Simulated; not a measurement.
H2S on a (110) slab of CdS (F-43m (No. 216)), 4 planes, outer planes CdS (top) and CdS (bottom), 1 a cell of 48.4 Å², relaxed and still whole (its atoms last):

```xyz
19
Lattice="8.2751 0.0000 0.0000 0.0000 5.8514 0.0000 0.0000 0.0000 26.2327" Properties=species:S:1:pos:R:3 pbc="T T T"
Cd    2.0688    2.9257    8.0000
Cd    6.2063    2.9257    8.0000
S     4.1375    1.4628    8.0000
S     0.0000    1.4628    8.0000
Cd    4.1375    0.0000   10.0688
Cd    0.0000    0.0000   10.0688
S     6.2063    4.3885   10.0688
S     2.0688    4.3885   10.0688
Cd    6.2221    2.9530   12.2059
Cd    2.0159    2.9479   12.2015
S    -0.0190    1.4587   12.1277
S     4.1222    1.4852   12.1692
Cd   -0.0291   -0.1157   14.0955
Cd    4.1235   -0.3995   13.7921
S     2.0208    4.2889   14.3516
S     6.2167    4.2714   14.3688
S     8.2445    1.7296   16.0766
H     9.2113    2.5286   15.5011
H     7.2594    2.5242   15.5296
```

Computed with DFT PBE+D3(BJ), scalar-relativistic, plane waves, PAW. Cutoff 420 eV; k points 2×3×1 on the computed 19-atom cell (Γ-centred); Gaussian smearing, width 0.05 eV; no spin polarisation. The cell repeats along c with a dipole correction in the vacuum.

It binds with 0.86 eV a molecule against the clean slab and the free molecule (no zero-point or thermal terms); its shortest contact is H–S 2.34 Å. Take first-order desorption with no barrier to adsorption, no reaction on the face and an assumed prefactor of 10^13 s⁻¹.

Problem. How long does a molecule stay at 400 K?

Solution. τ = ν⁻¹·exp(E/k_BT) with k_BT = 0.0345 eV: E/k_BT = 24.9, so τ ≈ 7×10^-3 s. At about one hit a site a second (10⁻⁶ mbar) the coverage is near τ × 1 s⁻¹, so a layer needs roughly 1×10^-4 mbar.

Problem. Where does its peak lie in a desorption experiment heated at 1 K/s?

Solution. The peak obeys E/(k_B·T_p²) = (ν/β)·exp(−E/k_BT_p). Solving gives T_p ≈ 310 K (E/k_BT_p = 32.2). An error of 0.1 eV in E moves it by about 36 K, and larger molecules have larger prefactors, which lowers it.

Problem. Is this physisorption or chemisorption?

Solution. The tightest contact, S–Cd 2.71 Å, is 1.09 times the sum of covalent radii, and deformation and lateral interaction add up to +0.17 eV. This is chemisorption.

The clean reference is an ideal cut relaxed in this small cell. Real faces with dangling bonds reconstruct or are passivated, and a lower clean face would weaken the binding, shorten τ and lower T_p.

The molecule may also break up before it leaves, which wasn't tried.

The reference crystal is the zinc-blende form of CdS, which isn't its usual structure.

Wall-clock times, where recorded: PBE+D3(BJ) cell relaxation (2 atoms), 2.3 s on 4 threads; PBE+D3(BJ) single point (3 runs, 3 to 19 atoms), 0.89 to 7 s each on 4 threads; PBE+D3(BJ) relaxation (5 runs, 3 to 19 atoms), 27 s to 3 min each on 1 to 4 threads. They ran on AMD EPYC 9R45 (Zen 5) or Arm Neoverse V1 (where recorded). Launch command of the longest: `dft run input.yaml --threads 4 --pin off --max-ram 12288MiB --backend cpu --events-out ev --progress --plain --runs-dir out`. Each time covers all that its run computed. Some hosts were shared, so the times are rough. The program was a development build.
